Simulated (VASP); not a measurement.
# HgSe (F-43m) in VASP: settings compared, part 2 of 2

VASP 6.6.1. The steps go on from the part before.

**4. Band structure, TPSS**

INCAR

```
PREC = Accurate
ENCUT = 520
EDIFF = 1E-7
ISMEAR = -1
SIGMA = 0.05
LREAL = False
LASPH = True
NELM = 60
ALGO = Normal
ISIF = 2
LWAVE = False
LCHARG = False
METAGGA = TPSS
LMIXTAU = True
NBANDS = 16
```

KPOINTS

```
regular mesh
0
Gamma
  8 8 8
```

POSCAR

```
HgSe
1.0
    0.0000000000      3.0390000000      3.0390000000
    3.0390000000      0.0000000000      3.0390000000
    3.0390000000      3.0390000000      0.0000000000
Hg Se
1 1
Direct
    0.0000000000      0.0000000000      0.0000000000
    0.7500000000      0.7500000000      0.7500000000
```

KPOINTS_OPT

```
path GXWKGLUWLK,UX
15
line-mode
reciprocal
 0.0000000000  0.0000000000  0.0000000000  G
 0.5000000000  0.0000000000  0.5000000000  X

 0.5000000000  0.0000000000  0.5000000000  X
 0.5000000000  0.2500000000  0.7500000000  W

 0.5000000000  0.2500000000  0.7500000000  W
 0.3750000000  0.3750000000  0.7500000000  K

 0.3750000000  0.3750000000  0.7500000000  K
 0.0000000000  0.0000000000  0.0000000000  G

 0.0000000000  0.0000000000  0.0000000000  G
 0.5000000000  0.5000000000  0.5000000000  L

 0.5000000000  0.5000000000  0.5000000000  L
 0.6250000000  0.2500000000  0.6250000000  U

 0.6250000000  0.2500000000  0.6250000000  U
 0.5000000000  0.2500000000  0.7500000000  W

 0.5000000000  0.2500000000  0.7500000000  W
 0.5000000000  0.5000000000  0.5000000000  L

 0.5000000000  0.5000000000  0.5000000000  L
 0.3750000000  0.3750000000  0.7500000000  K

 0.6250000000  0.2500000000  0.6250000000  U
 0.5000000000  0.0000000000  0.5000000000  X
```

Potentials or basis: VASP PAW PBE potentials, release 64 (Hg, Se).

On the command line:

```sh
$ cat potpaw_PBE.64/Hg/POTCAR potpaw_PBE.64/Se/POTCAR > POTCAR
$ mpirun -np 1 vasp_std > vasp.out
```

Run time: 1.7 min. Hardware: 1 thread of Intel Xeon 6975P-C (Granite Rapids), shared host; peak memory 0.2 GiB.

Results (log left out):

| Quantity | Value |
| --- | --- |
| Free energy | -12.0496 eV |
| Pressure | 5.0 GPa |
| Band gap along the path | none (metal or under the smearing width) |

Levels at the corners of the path, in eV from the Fermi level:
| point | band 6 | band 7 | band 8 | band 9 | band 10 | band 11 | band 12 | band 13 |
| --- | --- | --- | --- | --- | --- | --- | --- | --- |
| Γ | -6.52 | -0.84 | -0.05 | -0.05 | -0.05 | 5.61 | 5.61 | 5.61 |
| X | -6.15 | -5.13 | -2.39 | -2.39 | 2.84 | 3.09 | 8.66 | 10.04 |
| X | -6.15 | -5.13 | -2.39 | -2.39 | 2.84 | 3.09 | 8.66 | 10.04 |
| W | -5.89 | -5.35 | -2.83 | -2.50 | 3.69 | 5.22 | 6.25 | 7.64 |
| W | -5.89 | -5.35 | -2.83 | -2.50 | 3.69 | 5.22 | 6.25 | 7.64 |
| K | -5.98 | -5.31 | -2.97 | -1.96 | 3.00 | 4.58 | 8.14 | 8.39 |
| K | -5.98 | -5.31 | -2.97 | -1.96 | 3.00 | 4.58 | 8.14 | 8.39 |
| Γ | -6.52 | -0.84 | -0.05 | -0.05 | -0.05 | 5.61 | 5.61 | 5.61 |
| Γ | -6.52 | -0.84 | -0.05 | -0.05 | -0.05 | 5.61 | 5.61 | 5.61 |
| L | -6.18 | -5.59 | -1.04 | -1.04 | 1.20 | 6.37 | 6.37 | 7.15 |
| L | -6.18 | -5.59 | -1.04 | -1.04 | 1.20 | 6.37 | 6.37 | 7.15 |
| U | -5.98 | -5.31 | -2.97 | -1.96 | 3.00 | 4.58 | 8.14 | 8.39 |
| U | -5.98 | -5.31 | -2.97 | -1.96 | 3.00 | 4.58 | 8.14 | 8.39 |
| W | -5.89 | -5.35 | -2.83 | -2.50 | 3.69 | 5.22 | 6.25 | 7.64 |
| W | -5.89 | -5.35 | -2.83 | -2.50 | 3.69 | 5.22 | 6.25 | 7.64 |
| L | -6.18 | -5.59 | -1.04 | -1.04 | 1.20 | 6.37 | 6.37 | 7.15 |
| L | -6.18 | -5.59 | -1.04 | -1.04 | 1.20 | 6.37 | 6.37 | 7.15 |
| K | -5.98 | -5.31 | -2.97 | -1.96 | 3.00 | 4.58 | 8.14 | 8.39 |
| U | -5.98 | -5.31 | -2.97 | -1.96 | 3.00 | 4.58 | 8.14 | 8.39 |
| X | -6.15 | -5.13 | -2.39 | -2.39 | 2.84 | 3.09 | 8.66 | 10.04 |

Caveat: the PAW data sets were made with another functional, which shifts forces and pressure a little; spin-orbit coupling is left out, which moves the levels of the heavy elements.

**5. Band structure, revTPSS**

INCAR

```
ALGO     = Normal         # electronic algorithm
EDIFF    = 1E-7           # SCF threshold, eV
ENCUT    = 520            # plane-wave cutoff, eV
ISIF     = 2              # what is computed and relaxed
ISMEAR   = -1             # smearing method
LASPH    = T              # aspherical terms in the spheres
LCHARG   = F              # write CHGCAR
LMIXTAU  = T            
LREAL    = F              # projectors in reciprocal space
LWAVE    = F              # write WAVECAR
METAGGA  = RTPSS          # meta-GGA
NBANDS   = 16             # bands
NELM     = 100            # most SCF steps
PREC     = Accurate       # precision mode
SIGMA    = 0.05           # smearing width, eV
```

KPOINTS

```
k-points
0
Gamma
  8 8 8
```

POSCAR is that of step 4.

KPOINTS_OPT is that of step 4.

On the command line:

```sh
$ cat potpaw_PBE.64/Hg/POTCAR potpaw_PBE.64/Se/POTCAR > POTCAR
$ mpirun -np 1 vasp_std > vasp.out
```

Run time: 1.7 min. Hardware: 1 thread of Intel Xeon 6975P-C (Granite Rapids), shared host; peak memory 0.2 GiB.

The run converged. Its results:

```
Free energy             : 45.9558 eV
Pressure                : 3.6 GPa
Band gap along the path : none (metal or under the smearing width)
```

Levels at the corners of the path, in eV from the Fermi level:
```tsv
point	band 7	band 8	band 9	band 10	band 11	band 12
Γ	-0.84	-0.05	-0.05	-0.05	5.61	5.61
X	-5.13	-2.40	-2.40	2.82	3.00	8.55
X	-5.13	-2.40	-2.40	2.82	3.00	8.55
W	-5.34	-2.84	-2.52	3.71	5.13	6.24
W	-5.34	-2.84	-2.52	3.71	5.13	6.24
K	-5.30	-3.00	-1.97	2.98	4.52	8.02
K	-5.30	-3.00	-1.97	2.98	4.52	8.02
Γ	-0.84	-0.05	-0.05	-0.05	5.61	5.61
Γ	-0.84	-0.05	-0.05	-0.05	5.61	5.61
L	-5.60	-1.04	-1.04	1.19	6.34	6.34
L	-5.60	-1.04	-1.04	1.19	6.34	6.34
U	-5.30	-3.00	-1.97	2.98	4.52	8.02
U	-5.30	-3.00	-1.97	2.98	4.52	8.02
W	-5.34	-2.84	-2.52	3.71	5.13	6.24
W	-5.34	-2.84	-2.52	3.71	5.13	6.24
L	-5.60	-1.04	-1.04	1.19	6.34	6.34
L	-5.60	-1.04	-1.04	1.19	6.34	6.34
K	-5.30	-3.00	-1.97	2.98	4.52	8.02
U	-5.30	-3.00	-1.97	2.98	4.52	8.02
X	-5.13	-2.40	-2.40	2.82	3.00	8.55
```

Caveat: the PAW data sets were made with another functional, which shifts forces and pressure a little; spin-orbit coupling is left out, which moves the levels of the heavy elements.

**6. Band structure, MS2**

INCAR

```
SYSTEM = HgSe
PREC = Accurate
ENCUT = 520
EDIFF = 1E-7
ISMEAR = -1
SIGMA = 0.05
LREAL = .FALSE.
LASPH = .TRUE.
NELM = 80
ALGO = Normal
ISIF = 2
LWAVE = .FALSE.
LCHARG = .FALSE.
METAGGA = MS2
LMIXTAU = .TRUE.
```

KPOINTS

```
regular mesh
0
G
  8 8 8
  0 0 0
```

POSCAR is that of step 5.

Edit KPOINTS_OPT of step 5 so:

```diff
@@ -1,3 +1,3 @@
 path GXWKGLUWLK,UX
-15
+20
 line-mode
```

Potentials or basis: VASP PAW PBE potentials, release 64 (Hg, Se).

On the command line:

```sh
$ cat potpaw_PBE.64/Hg/POTCAR potpaw_PBE.64/Se/POTCAR > POTCAR
$ mpirun -np 1 vasp_std > vasp.out
```

OUTCAR:

```text
SYSTEM = HgSe
   PREC = Accurate
   ENCUT = 520
   EDIFF = 1E-7
   ISMEAR = -1
   LREAL = .FALSE.
   LASPH = .TRUE.
   NELM = 80
   ISIF = 2
   METAGGA = MS2

 ion  position               nearest neighbor table
   1  0.000  0.000  0.000-   2 2.63   2 2.63   2 2.63   2 2.63
   2  0.750  0.750  0.750-   1 2.63   1 2.63   1 2.63   1 2.63

  LATTYP: Found a face centered cubic cell.
 ALAT       =     6.0780000000

  Lattice vectors:

 A1 = (   0.0000000000,   3.0390000000,   3.0390000000)
 A2 = (   3.0390000000,   0.0000000000,   3.0390000000)
 A3 = (   3.0390000000,   3.0390000000,   0.0000000000)

Analysis of symmetry for initial positions (statically):
=====================================================================
 Subroutine PRICEL returns:
 Original cell was already a primitive cell.

 Routine SETGRP: Setting up the symmetry group for a
 face centered cubic supercell.

 Subroutine GETGRP returns: Found 24 space group operations
 (whereof 24 operations were pure point group operations)
 out of a pool of 48 trial point group operations.

The static configuration has the point symmetry T_d .

Analysis of symmetry for dynamics (positions and initial velocities):
=====================================================================
 Subroutine PRICEL returns:
 Original cell was already a primitive cell.

 Routine SETGRP: Setting up the symmetry group for a
 face centered cubic supercell.

 Subroutine GETGRP returns: Found 24 space group operations
 (whereof 24 operations were pure point group operations)
 out of a pool of 48 trial point group operations.

The dynamic configuration has the point symmetry T_d .

 Subroutine INISYM returns: Found 24 space group operations
 (whereof 24 operations are pure point group operations),
 and found     1 'primitive' translations

----------------------------------------------------------------------------------------

                                     Primitive cell

  volume of cell :      56.1335

  direct lattice vectors                    reciprocal lattice vectors
     0.000000000  3.039000000  3.039000000    -0.164527805  0.164527805  0.164527805
     3.039000000  0.000000000  3.039000000     0.164527805 -0.164527805  0.164527805
     3.039000000  3.039000000  0.000000000     0.164527805  0.164527805 -0.164527805

  length of vectors
     4.297795016  4.297795016  4.297795016     0.284970518  0.284970518  0.284970518

  position of ions in fractional coordinates (direct lattice)
     0.000000000  0.000000000  0.000000000
     0.750000000  0.750000000  0.750000000

  ion indices of the primitive-cell ions
   primitive index   ion index
                 1           1
                 2           2

----------------------------------------------------------------------------------------

 KPOINTS: regular mesh

Automatic generation of k-mesh.
 Grid dimensions read from file:
 generate k-points for:    8    8    8

 Generating k-lattice:

  Cartesian coordinates                     Fractional coordinates (reciprocal lattice)
    -0.020565976  0.020565976  0.020565976     0.125000000  0.000000000  0.000000000
     0.020565976 -0.020565976  0.020565976     0.000000000  0.125000000  0.000000000
     0.020565976  0.020565976 -0.020565976     0.000000000  0.000000000  0.125000000

  Length of vectors
     0.035621315  0.035621315  0.035621315

  Shift w.r.t. Gamma in fractional coordinates (k-lattice)
     0.000000000  0.000000000  0.000000000

 Subroutine IBZKPT returns following result:
 ===========================================

 Found     29 irreducible k-points:

 Following reciprocal coordinates:
            Coordinates               Weight
  0.000000  0.000000  0.000000      1.000000
  0.125000  0.000000  0.000000      8.000000
  0.250000  0.000000  0.000000      8.000000
  0.375000  0.000000  0.000000      8.000000
  0.500000  0.000000  0.000000      4.000000
  0.125000  0.125000  0.000000      6.000000
[... 16 lines left out ...]
  0.500000  0.250000  0.125000     48.000000
 -0.375000  0.250000  0.125000     24.000000
 [... further k-points ...]
   k-points           NKPTS =     29   k-points in BZ     NKDIM =     29   number of bands    NBANDS=     13
   number of dos      NEDOS =    301   number of ions     NIONS =      2
   total plane-waves  NPLWV =  32768
   dimension x,y,z NGX =    32 NGY =   32 NGZ =   32
   dimension x,y,z NGXF=    64 NGYF=   64 NGZF=   64
   ions per type =               1   1
   NGX,Y,Z   is equivalent  to a cutoff of  12.38, 12.38, 12.38 a.u.
   NGXF,Y,Z  is equivalent  to a cutoff of  24.76, 24.76, 24.76 a.u.
 SYSTEM =  HgSe
   PREC   = accura    normal or accurate (medium, high low for compatibility)
   ISTART =      0    job   : 0-new  1-cont  2-samecut
   ICHARG =      2    charge: 1-file 2-atom 10-const
   ISPIN  =      1    spin polarized calculation?
   LNONCOLLINEAR =      F non collinear calculations
   LSORBIT =      F    spin-orbit coupling
   LASPH  =      T    aspherical Exc in radial PAW
   ENCUT  =  520.0 eV  38.22 Ry    6.18 a.u.   7.99  7.99  7.99*2*pi/ulx,y,z
   NELM   =     80;   NELMIN=  2; NELMDL= -5     # of ELM steps
   EDIFF  = 0.1E-06   stopping-criterion for ELM
   LREAL  =      F    real-space projection
   EDIFFG = 0.1E-05   stopping-criterion for IOM
   NSW    =      0    number of steps for IOM
   IBRION =     -1    ionic relax: 0-MD 1-quasi-New 2-CG
   NFREE  =      0    steps in history (QN), initial steepest desc. (CG)
   ISIF   =      2    stress and relaxation
   ISYM   =      2    0-nonsym 1-usesym 2-fastsym
   POTIM  = 0.5000    time-step for ionic-motion
   TEBEG  =    0.0;   TEEND  =   0.0 temperature during run
   PSTRESS=    0.0 pullay stress
   NELECT =      18.0000    total number of electrons
   NUPDOWN=      -1.0000    fix difference up-down
   EMIN   =  10.00;   EMAX   =-10.00  energy-range for DOS
   EFERMI =   0.00;   METHOD = LEGACY
   ISMEAR =    -1;   SIGMA  =   0.05  broadening in eV -4-tet -1-fermi 0-gaus
   EFERMI_NEDOS =   21; number of points for ismear=-14 and -15
   IALGO  =     38    algorithm
   IMIX   =      4    mixing-type and parameters
     AMIX     =   0.40;   BMIX     =  1.00
     AMIX_MAG =   1.60;   BMIX_MAG =  1.00
  volume/ion in A,a.u.               =      28.07       189.40
  Fermi-wavevector in a.u.,A,eV,Ry     =   1.120534  2.117502 17.083421  1.255596
  Thomas-Fermi vector in A             =   2.257181
   LORBIT       =      0    0 simple, 1 ext, 2 COOP (PROOUT), +10 PAW based schemes
   METAGGA = MS2    functional components
   LHFCALC =     F    Hartree Fock is set to
   AEXX    =    0.0000 exact exchange contribution
   IVDW    =     0    specifies the selected vdW correction
   LEPSILON=     F    determine dielectric tensor
   LRPA    =     F    only Hartree local field effects (RPA)
 non-spin polarized calculation
  energy-cutoff  :      520.00
  volume of cell :       56.13
 maximum number of plane-waves:      1540
   NGX = 15   NGY = 15   NGZ = 15

 number of electron      18.0000004 magnetization

 Free energy of the ion-electron system (eV)
  ---------------------------------------------------
  ext. energy  EPLUGINS =         0.00000000
  ---------------------------------------------------
  free energy    TOTEN  =        14.33900833 eV

  energy without entropy =       14.33960139  energy(sigma->0) =       14.33930486

 E-fermi :   1.6339     XC(G=0):  -9.4807

 val. band max:        1.5798361170   @ k =   0.0000   0.0000   0.0000
 cond. band min:       2.2960133857   @ k =   0.1250   0.0000   0.0000
 fundamental gap:      0.7161772687
 Fermi energy:         1.6338990078

 k-point     1 :       0.0000    0.0000    0.0000
  band No.  band energies     occupation
      1     -12.1139      2.00000
      2      -5.6118      2.00000
      3      -5.6117      2.00000
      4      -5.6117      2.00000
      5      -4.8392      2.00000
      6      -4.8392      2.00000
      7       0.8206      2.00000
      8       1.5798      1.49349
      9       1.5798      1.49346
     10       1.5798      1.49346
     11       7.2001      0.00000
     12       7.2001      0.00000
     13       7.2001      0.00000
[... 353 lines left out ...]
 k-point    24 :      -0.3750    0.2500    0.1250
  band No.  band energies     occupation
      1     -11.5537      2.00000
      2      -5.3832      2.00000
      3      -5.3233      2.00000
      4      -4.8929      2.00000
      5      -4.8196      2.00000
      6      -4.4387      2.00000
      7      -3.7112      2.00000
      8      -0.8177      2.00000
      9       0.0462      2.00000
     10       4.4084      0.00000
     11       6.9328      0.00000
     12       8.0283      0.00000
     13       9.4833      0.00000

 [... further k-points ...]
[... 5 lines left out ...]
  --------------------------------------------------------------------------------------
  -------------------------------------------------------------------------------------
  Total        0.7789710      0.7789710      0.7789710      0.0000000      0.0000000     -0.0000000
  in kB       22.2336005     22.2336005     22.2336005      0.0000000      0.0000000     -0.0000000
  external PRESSURE =      22.2336005 kB  Pullay stress =       0.0000000 kB

 VOLUME and BASIS-vectors are now :
 -----------------------------------------------------------------------------
  energy-cutoff  :      520.00
  volume of cell :       56.13
      direct lattice vectors                 reciprocal lattice vectors
     0.000000000  3.039000000  3.039000000    -0.164527805  0.164527805  0.164527805
     3.039000000  0.000000000  3.039000000     0.164527805 -0.164527805  0.164527805
     3.039000000  3.039000000  0.000000000     0.164527805  0.164527805 -0.164527805

 POSITION                                       TOTAL-FORCE (eV/Angst)
 -----------------------------------------------------------------------------------
      0.00000      0.00000      0.00000        -0.000000     -0.000000     -0.000000
      4.55850      4.55850      4.55850         0.000000      0.000000      0.000000
 -----------------------------------------------------------------------------------
    total drift:                               -0.000003     -0.000003     -0.000003

  FREE ENERGIE OF THE ION-ELECTRON SYSTEM (eV)
  ---------------------------------------------------
  free  energy   TOTEN  =        14.3390083321 eV

  energy  without entropy=       14.3396013891  energy(sigma->0) =       14.33930486
```

Run time: 1.8 min. Hardware: 1 thread of Intel Xeon 6975P-C (Granite Rapids), shared host; peak memory 0.2 GiB.

What came out:

```yaml
Free_energy: 14.3390 eV
Pressure: 2.2 GPa
Band_gap_along_the_path: none (metal or under the smearing width)
```

Levels at the corners of the path, in eV from the Fermi level:
| point | band 7 | band 8 | band 9 | band 10 | band 11 | band 12 |
| --- | --- | --- | --- | --- | --- | --- |
| Γ | -0.81 | -0.05 | -0.05 | -0.05 | 5.57 | 5.57 |
| X | -5.14 | -2.41 | -2.41 | 2.86 | 2.98 | 8.51 |
| X | -5.14 | -2.41 | -2.41 | 2.86 | 2.98 | 8.51 |
| W | -5.36 | -2.86 | -2.52 | 3.76 | 5.12 | 6.21 |
| W | -5.36 | -2.86 | -2.52 | 3.76 | 5.12 | 6.21 |
| K | -5.32 | -3.00 | -1.98 | 3.01 | 4.53 | 7.96 |
| K | -5.32 | -3.00 | -1.98 | 3.01 | 4.53 | 7.96 |
| Γ | -0.81 | -0.05 | -0.05 | -0.05 | 5.57 | 5.57 |
| Γ | -0.81 | -0.05 | -0.05 | -0.05 | 5.57 | 5.57 |
| L | -5.62 | -1.05 | -1.05 | 1.21 | 6.32 | 6.32 |
| L | -5.62 | -1.05 | -1.05 | 1.21 | 6.32 | 6.32 |
| U | -5.32 | -3.00 | -1.98 | 3.01 | 4.53 | 7.96 |
| U | -5.32 | -3.00 | -1.98 | 3.01 | 4.53 | 7.96 |
| W | -5.36 | -2.86 | -2.52 | 3.76 | 5.12 | 6.21 |
| W | -5.36 | -2.86 | -2.52 | 3.76 | 5.12 | 6.21 |
| L | -5.62 | -1.05 | -1.05 | 1.21 | 6.32 | 6.32 |
| L | -5.62 | -1.05 | -1.05 | 1.21 | 6.32 | 6.32 |
| K | -5.32 | -3.00 | -1.98 | 3.01 | 4.53 | 7.96 |
| U | -5.32 | -3.00 | -1.98 | 3.01 | 4.53 | 7.96 |
| X | -5.14 | -2.41 | -2.41 | 2.86 | 2.98 | 8.51 |

Caveat: the PAW data sets were made with another functional, which shifts forces and pressure a little; spin-orbit coupling is left out, which moves the levels of the heavy elements.

**7. Overview**

| level | potentials or basis | cutoff (eV) | pressure (GPa) |
| --- | --- | --- | --- |
| PBE | VASP PAW PBE potentials, release 54 (Hg, Se) | 520 | 5.0 |
| PBE | VASP PAW PBE potentials, release 54 (Hg, Se) | 500 | - |
| TPSS | VASP PAW PBE potentials, release 64 (Hg, Se) | 520 | 5.0 |
| revTPSS | VASP PAW PBE potentials, release 64 (Hg, Se) | 520 | 3.6 |
| MS2 | VASP PAW PBE potentials, release 64 (Hg, Se) | 520 | 2.2 |

Alike in all rows: task band structure; no spin polarisation; cell as given; k mesh 8 × 8 × 8; smearing fermi-dirac 0.05 eV.

Caveats: spin-orbit coupling is left out, which moves the levels of the heavy elements; the PAW data sets were made with another functional, which shifts forces and pressure a little (some runs).

Absolute energies hang on the potentials; compare differences alone.
